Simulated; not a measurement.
ZrS2: ideal shear of a crystal plane

Method: DFT PBEsol, scalar-relativistic, plane waves, PAW. The runs took a 420 eV cutoff, a Γ-centred 9×9×3 mesh and Gaussian smearing (0.05 eV). No spin polarisation. Energies are free energies at this smearing, counted from the undisturbed cell; pressure is positive in compression.

Reference structure (relaxed at this level):

```
CELL_PARAMETERS angstrom
-3.62739 0.00000 0.00000
-1.81369 -3.14141 0.00000
0.00000 0.00000 11.76158
ATOMIC_POSITIONS crystal
Zr 0.00000 0.00000 0.25000
Zr 0.00000 0.00000 0.75000
S 0.33333 0.33333 0.87354
S 0.33333 0.33333 0.37354
S 0.66667 0.66667 0.12646
S 0.66667 0.66667 0.62646
```

The cell holds layers and no dispersion correction was added, so their binding is poorly described.

The cut lies on the cell's a–b face, a (0 0 1) plane (indices in the standard cell, whose axes needn't be the Cartesian ones shown) of area 11.40 Å², between layers 2.97 Å apart. Vector c is tilted by f times 1·a + 1·b (length 6.283 Å) with the atoms' Cartesian places fixed: one unrelaxed fault a cell. The traction is dγ/du, the slope of γ against the slip u in Å.

| f | γ (mJ/m²) | traction (GPa) |
| --- | --- | --- |
| 0.0000 | 0 | 0.0 |
| 0.0833 | 12 | 0.4 |
| 0.1667 | 31 | 0.3 |
| 0.2500 | 38 | 0.0 |
| 0.3333 | 37 | 0.0 |
| 0.4167 | 46 | 0.4 |
| 0.5000 | 79 | 0.8 |
| 0.5833 | 121 | 0.7 |
| 0.6667 | 141 | 0.0 |
| 0.7500 | 119 | -0.8 |
| 0.8333 | 65 | -1.1 |
| 0.9167 | 17 | -0.7 |

Task: Read off the first barrier and the stress needed to climb it, and compare with Frenkel's sinusoid.

Result: The first sampled maximum lies at f = 0.250, a slip of 1.57 Å, with γ ≈ 38 mJ/m², which stands in for the unstable fault energy γ_us, and the steepest sampled slope before it is 0.4 GPa. A sinusoid γ = γ_us sin²(πu/λ) with its maximum there has λ = 3.14 Å and a largest slope πγ_us/λ = 0.4 GPa (1 mJ/m² per Å = 0.01 GPa).

Task: Is there a metastable fault on this line?

Result: The samples dip to a local minimum of 37 mJ/m² at f = 0.333. If it survives relaxation and slip across the line, it is a planar fault that lets a dislocation split into partials, more widely the lower its energy (an antiphase boundary, where the slip puts unlike atoms in each other's places).

The cut is rigid; relaxing the faces lowers these energies and usually the stresses.

Cost: 12 runs of about 3.4 core-minutes in all, on Arm Neoverse V1 (shared hosts).